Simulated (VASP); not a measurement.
The system is TlS.

```
Tl S
1.0
     3.59564    0.00000    0.00000
     0.00000    3.59564    0.00000
     0.00000    0.00000    3.59564
Tl S
1 1
Direct
  0.50000 0.50000 0.50000
  0.00000 0.00000 0.00000
```

The cell comes from a database or a generator and needn't be the stable form of this composition.

```yaml
Program: VASP 6.6.1
Task: single point
Functional: PBE
Potentials_or_basis: VASP PAW PBE potentials, release 64 (Tl_d, S)
Cutoff: 900 eV
k_mesh: 9 × 9 × 9
Occupations: gaussian, width 0.02 eV
Spin: no spin polarisation
```

On this cell: pressure 0.6 GPa; largest force zero by symmetry; band gap on the k mesh none (metal or under the smearing width).

The same run follows on a disturbed copy (grid = ENCUT=900 k=9x9x9 ISMEAR=0 SIGMA=0.02 PREC=Accurate EDIFF=1e-08 LREAL=False ADDGRID=False LASPH=True; atoms moved at random, drawn with an rms of 0.1 Å):

```
Tl S
1.0
     3.59564    0.00000    0.00000
     0.00000    3.59564    0.00000
     0.00000    0.00000    3.59564
Tl S
1 1
Direct
  0.49549 0.49278 0.50279
  0.98322 0.97746 0.96691
```

Problem. What changes?

Solution. The energy (extrapolated to zero smearing) moves by +0.7 meV/atom; pressure 0.8 GPa; largest force 0.019 eV/Å; band gap on the k mesh none (metal or under the smearing width).

Forces on the atoms (eV/Å):
```
Tl  -0.009 -0.011 -0.013
S    0.009  0.011  0.013
```

Stress tensor (GPa, compression positive):
```
0.79 0.05 0.12
0.05 0.79 0.14
0.12 0.14 0.73
```

Cost: of two timed runs behind this (PBE single point; inputs of 2 atoms), the shorter took 36 s of wall time and the longer 5.1 min, on one MPI rank of Intel Xeon Platinum 8488C (Sapphire Rapids). Launch command: `mpirun -np 1 vasp_std > vasp.out`. The hosts were shared with other jobs, which can slow a run.
